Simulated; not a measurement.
**CdSe: the effect of functional**

CdSe:

```
Cd Se
1.0
     0.00000    2.89299    2.89299
     2.89299    0.00000    2.89299
     2.89299    2.89299    0.00000
Cd Se
1 1
Cartesian
  0.0000 0.0000 0.0000
  2.8930 2.8930 2.8930
```

Measurements of this composition are mostly on another form, of space group No. 186.

The cell isn't the ideal one: volume scaled by 1.02.

Alike in all runs:

| Item | Value |
| --- | --- |
| Program | unnamed code |
| Task | single point |
| Potentials or basis | all-electron LAPW, scalar-relativistic |
| Cutoff | 214 eV (chosen from the basis error) |
| Basis error allowed | 0.001 eV/atom |
| k mesh | 8 × 8 × 8 |
| Occupations | fermi-dirac, width 0.05 eV |
| Spin | no spin polarisation |

One run gave: pressure -6.9 GPa. Which functional did it use?
A. LDA
B. r2SCAN
C. PBEsol

A.

```csv
functional,pressure (GPa)
LDA,-6.9
PBEsol,-4.8
r2SCAN,-3.2
```

Wall-clock times with 2 atoms in the input: LDA single point, 7.3 s; PBEsol single point, 7.5 s; r2SCAN single point, 10 s. They ran on one thread of Arm Neoverse V1. Each time covers all that its run computed. The hosts were shared, and the program was a development build.
